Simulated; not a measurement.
**K2NaBP2: pressure and gap against volume**

A database entry relaxed whole under r2SCAN (C2/m):

```xyz
12
Lattice="6.2738 -2.4911 0.0157 6.2738 2.4911 0.0157 -6.1841 0.0000 10.3905" Properties=species:S:1:pos:R:3 pbc="T T T"
K    -0.8965    0.0000    1.8437
K     7.2600    0.0000    8.5783
K    -1.4445    0.0000    6.1522
K     7.8080    0.0000    4.2698
Na    2.9085    0.0000    1.3886
Na    3.4550    0.0000    9.0334
B     6.2738    0.0000    0.0157
B     3.1818    0.0000    5.2110
P     2.0011    0.0000    6.5342
P     4.3624    0.0000    3.8878
P    -1.4229    0.0000    9.4868
P     7.7864    0.0000    0.9352
```

The cell was scaled uniformly, its shape held, and the atoms relaxed at each volume with plane-wave PAW DFT (r2SCAN, 500 eV, 6×6×2 Γ-centred mesh, fermi-dirac occupations of width 0.020 eV; no spin, no spin-orbit coupling). One row is withheld.

```json
{"volume (Å³/atom)": "25.479", "energy over the lowest (meV/atom)": "7.5", "pressure (GPa)": "1.56", "gap over mesh and path (eV)": "2.121"}
{"volume (Å³/atom)": "26.021", "energy over the lowest (meV/atom)": "?", "pressure (GPa)": "?", "gap over mesh and path (eV)": "?"}
{"volume (Å³/atom)": "26.563", "energy over the lowest (meV/atom)": "0.8", "pressure (GPa)": "0.46", "gap over mesh and path (eV)": "2.132"}
{"volume (Å³/atom)": "27.105", "energy over the lowest (meV/atom)": "0.0", "pressure (GPa)": "-0.01", "gap over mesh and path (eV)": "2.127"}
{"volume (Å³/atom)": "27.647", "energy over the lowest (meV/atom)": "0.7", "pressure (GPa)": "-0.42", "gap over mesh and path (eV)": "2.128"}
{"volume (Å³/atom)": "28.190", "energy over the lowest (meV/atom)": "2.8", "pressure (GPa)": "-0.78", "gap over mesh and path (eV)": "2.121"}
{"volume (Å³/atom)": "28.732", "energy over the lowest (meV/atom)": "6.0", "pressure (GPa)": "-1.11", "gap over mesh and path (eV)": "2.058"}
```

**Question.** Fit the pressures of the other rows to the third-order Birch-Murnaghan form.

**Answer.** With f = [(V₀/V)^(2/3) − 1]/2 and P = 3B₀f(1 + 2f)^(5/2)[1 + 3(B₀′ − 4)f/2], least squares gives V₀ = 27.10 Å³ an atom, B₀ = 21.9 GPa and B₀′ = 4.8; the rows miss the fit by less than 0.01 GPa. The slope of the energies differs from these pressures by less than 0.05 GPa.

**Question.** How does the gap move with volume?

**Answer.** It runs from 2.12 eV at the smallest volume to 2.06 eV at the largest, not along one parabola: a band edge changes its place in the zone on the way, so no one slope is given.

**Question.** What does the withheld row hold?

**Answer.** The fit gives 0.98 GPa at 26.021 Å³; the run gave 0.99 GPa and 3.2 meV an atom. Its gap is 2.134 eV.

Caveats: the shape of the cell was held, so B₀ is an upper bound where the axes differ in stiffness; 0 K, fixed nuclei; the symmetry was kept, and this need not be the phase that is stable at 0 K; one mesh for all volumes; r2SCAN gaps lie as a rule under measured ones; pressure is positive in compression.

Time and hardware: 8 timed runs behind this (inputs of 12 atoms) needed 42 to 62 s of wall time each (median 59 s), on 4 threads of Intel Xeon 6975P-C (Granite Rapids). Launch command: `dft run input.yaml --threads 4 --pin off --max-ram 10240MiB --backend cpu --events-out ev --progress --plain --runs-dir out`. The hosts were shared, so the times are rough. The program was a development build.
